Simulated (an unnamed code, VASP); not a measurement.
# Cross-check of HfSi53C54 (Hf_Si) between VASP and the unnamed code, part 2 of 2

Aim: how closely do two programs agree when they are given the same cell, functional and k mesh? Of the first pair: The structure shown is the start of the unnamed-code relaxation below; VASP solves that cell, so the two are compared at the walk's first step.

VASP 6.6.1 and the unnamed code.

So far: The starting structure; the unnamed code: relaxation, r2SCAN; VASP: single point, r2SCAN, start cell, pair 1.

**4. Side by side**

Known differences besides the potentials themselves: VASP keeps PBE cores, the unnamed code makes them for the functional; fixed occupations in the unnamed code, narrow Gaussian smearing in VASP; the data sets hold 454 valence electrons in the unnamed code (on its PAW soft_1 files) and 438 in VASP; the cutoff is 500 eV in the unnamed code and 580 eV in VASP (PREC = Accurate, projectors in real space). Total energies have different zeros and are not compared.

Forces on 7 of the 108 atoms, those with the largest forces and the largest differences (eV/Å; atoms numbered as in POSCAR):

| atom | unnamed code x, y, z | VASP x, y, z |
| --- | --- | --- |
| Si13 | 0.851, 1.541, -1.623 | 0.850, 1.535, -1.614 |
| C81 | -2.345, -0.977, 0.307 | -2.335, -0.981, 0.306 |
| C82 | -1.463, -6.902, 3.023 | -1.459, -7.113, 3.098 |
| C88 | -3.905, 2.477, 1.883 | -4.028, 2.547, 1.935 |
| C103 | 0.839, -0.036, -6.321 | 0.828, -0.027, -6.525 |
| C106 | 4.334, 2.854, 1.541 | 4.472, 2.940, 1.598 |
| Hf108 | -1.260, 2.838, -0.011 | -1.275, 2.895, -0.015 |

The forces differ by 22 meV/Å r.m.s., which is 2.0 % of the r.m.s. force of 1.082 eV/Å (both taken over all components).

**5. The unnamed code: relaxation, r2SCAN**

This run makes the geometry at which the two programs are then compared.

The structure compared here is the end of the unnamed-code relaxation.

This is the run of step 2 again, met here at its other cell.

**6. VASP: single point, r2SCAN, relaxed atoms in a fixed cell, pair 2**

The same cell, functional and mesh now go to VASP, with its own data sets.

INCAR reads:

```
SYSTEM = HfSi53C54
PREC = Accurate
ENCUT = 580
EDIFF = 1E-06
NELM = 120
ISMEAR = 0
SIGMA = 0.01
LREAL = Auto
ALGO = Normal
METAGGA = R2SCAN
LASPH = .TRUE.
NBANDS = 296
LORBIT = 11
LWAVE = .FALSE.
LCHARG = .FALSE.
ISIF = 2
ISYM = 0
GGA_COMPAT = .FALSE.
EFERMI = MIDGAP
LMIXTAU = .TRUE.
NCORE = 2
```

POSCAR reads:

```
HfSi53C54
1.0
    9.2359949308     -0.0000000029      0.0000000000
   -4.6179974629      7.9986062407      0.0000000000
    0.0000000000      0.0000000000     15.1078644000
Si C Hf
53 54 1
Direct
    0.1116539112      0.2218722192      0.8330818302
    0.2221003301      0.1114071687      0.3327250273
[... 2 atom lines left out ...]
    0.0034599713      0.0020003713      0.5005111010
[... 2 atom lines left out ...]
    0.2220691865      0.4449084047      0.3330909118
    0.2226268969      0.4445519304      0.6666257439
[... 7 atom lines left out ...]
    0.0026889185      0.6681405511      0.5004203532
[... 5 atom lines left out ...]
    0.3330579285      0.0005405643      0.5001449136
[... 2 atom lines left out ...]
    0.5541355217      0.4424751357      0.3295126810
    0.5545579629      0.4413127128      0.6687284521
[... 1 atom line left out ...]
    0.3315666549      0.3301028662      0.5005093336
[... 2 atom lines left out ...]
    0.5539946958      0.7795670778      0.3293197132
    0.5538795030      0.7795976289      0.6689347007
[... 1 atom line left out ...]
    0.3305124258      0.6685069015      0.5002164726
[... 2 atom lines left out ...]
    0.8886061495      0.1114293297      0.3330894633
    0.8889515614      0.1108854157      0.6666173639
[... 1 atom line left out ...]
    0.6650127986      0.0030324293      0.5002145583
[... 2 atom lines left out ...]
    0.8885750760      0.4449044370      0.3331240148
    0.8891373048      0.4443601704      0.6666611093
[... 1 atom line left out ...]
    0.6654591697      0.3308806243      0.5004217066
[... 2 atom lines left out ...]
    0.8910307954      0.7793707961      0.3295057643
    0.8922566397      0.7789664381      0.6686962569
[... 3 atom lines left out ...]
    0.9995457286      0.0001430448      0.3744312292
[... 2 atom lines left out ...]
    0.2223494744      0.1112959395      0.5422246308
[... 5 atom lines left out ...]
    0.2227738294      0.4448806785      0.5415240957
[... 2 atom lines left out ...]
    0.9994480348      0.6677112868      0.3744443404
    0.1133662228      0.8897486808      0.7103221112
[... 1 atom line left out ...]
    0.2218908886      0.7783782145      0.5421298667
[... 3 atom lines left out ...]
    0.4437457812      0.2201573939      0.7103356943
[... 1 atom line left out ...]
    0.5552380414      0.1117300413      0.5421232191
[... 2 atom lines left out ...]
    0.3334225639      0.3340345411      0.3744487050
    0.4448044963      0.5553271083      0.7085551877
    0.5542541395      0.4424917275      0.2055718166
    0.5464937838      0.4247981855      0.5465802898
[... 2 atom lines left out ...]
    0.3332309788      0.6678346186      0.3743379519
    0.4437618933      0.8898082230      0.7105172511
    0.5543143245      0.7791860983      0.2054757257
    0.5443660041      0.7892214976      0.5466859488
[... 2 atom lines left out ...]
    0.6657515966      0.0003619353      0.3743338635
[... 2 atom lines left out ...]
    0.8887050861      0.1108432303      0.5415165688
[... 2 atom lines left out ...]
    0.6658254409      0.3341133723      0.3744436816
    0.7784068365      0.5550953995      0.7088378131
[... 1 atom line left out ...]
    0.8891133932      0.4444935739      0.5416077554
[... 2 atom lines left out ...]
    0.6660801661      0.6675100979      0.3603354183
    0.7781708964      0.8886762903      0.7085357154
    0.8910401363      0.7792141146      0.2055475126
    0.9087696989      0.7871088363      0.5465535544
[... 1 atom line left out ...]
    0.6650378395      0.6683198637      0.4977619459
```

KPOINTS reads:

```
Points of the shifted mesh
1
Reciprocal
 0.2500000000  0.2500000000  0.2500000000 1
```

PAW data sets: Si, C and Hf_pv (PBE family, release 64).

Started as:

```bash
> mpirun -np 8 vasp_std
```

Numbers of over 12 decimals in the logs are rounded to 6 here.

What it wrote:

```text
[banner, memory and clock lines left out]
running    8 mpi-ranks, on    1 nodes
[...]
[... a notice as in an earlier step ...]

 LDA part: xc-table for (None), standard interpolation
 POSCAR, INCAR and KPOINTS ok, starting setup
[...]
entering main loop
       N       E                     dE             d eps       ncg     rms          rms(c)
DAV:   1     0.125763813846E+04    0.12576E+04   -0.22263E+05   592   0.152E+03
DAV:   2    -0.107896447323E+04   -0.23366E+04   -0.22138E+04   728   0.265E+02
DAV:   3    -0.124398102701E+04   -0.16502E+03   -0.16328E+03   720   0.646E+01
DAV:   4    -0.124773112391E+04   -0.37501E+01   -0.37337E+01   720   0.106E+01
[...]
DAV:  24    -0.108243746933E+04   -0.19626E-05   -0.47631E-06   608   0.632E-03    0.644E-03
DAV:  25    -0.108243747151E+04   -0.21846E-05   -0.48312E-07   344   0.221E-03    0.470E-03
DAV:  26    -0.108243747173E+04   -0.21775E-06   -0.36480E-07   344   0.157E-03
   1 F= -.10824375E+04 E0= -.10824375E+04  d E =0.000000E+00
```

From OUTCAR (step 6):

```text
  FREE ENERGIE OF THE ION-ELECTRON SYSTEM (eV)
  ---------------------------------------------------
  free  energy   TOTEN  =     -1082.4374717302 eV

  energy  without entropy=    -1082.4374717302  energy(sigma->0) =    -1082.43747173
```

The run ends at a pressure of 1.58 GPa, with forces up to 0.026 eV/Å.

**7. Differences**

What differs besides the data sets and the points named for the pairs above, as far as they apply: the data sets hold 454 valence electrons in the unnamed code (on its PAW soft_1 files) and 438 in VASP. Total energies have different zeros and are not compared.

Compared:

| quantity | unnamed code | VASP | difference |
| --- | --- | --- | --- |
| gap on the k mesh (eV) | 2.954 | 2.961 | -0.007 |

The largest component of a force difference here is 14 meV/Å. A gap on the mesh is an upper bound, since the band edges may lie between its points; neither run holds spin-orbit coupling, which can move the band edges of a compound of Hf.

**8. Results**

| Property | Result |
| --- | --- |
| r.m.s. force difference (single point, r2SCAN, start cell, pair 1) | 2.0 % of the r.m.s. force |
| difference in gap on the k mesh (single point, r2SCAN, relaxed atoms in a fixed cell, pair 2) | -0.0072 eV |

In words: The r.m.s. force difference is 2.0 % of the r.m.s. force (single point, r2SCAN, start cell, pair 1), within the 3 % picked in this series as the mark of a large difference. The data sets hold unlike numbers of valence electrons (454 in the unnamed code and 438 in VASP), so part of the differences may come from the potentials. How closely two codes agree says nothing of how well the functional describes the real material.

[Lines on the potential files, build, host, timing and source positions are cut from VASP's logs without a mark.]

[Logs are printed without paths, hosts, clocks, repeated set-up lines and the standing remarks that a program may print on its own settings, such as how far it seeks lower states.]

[Hosts, paths, dates, database ids (printed as entryN), source tags and the programs' standing remarks are cut or masked in the printed files.]

[VASP runs that did not converge can be left out without a line of their own.]
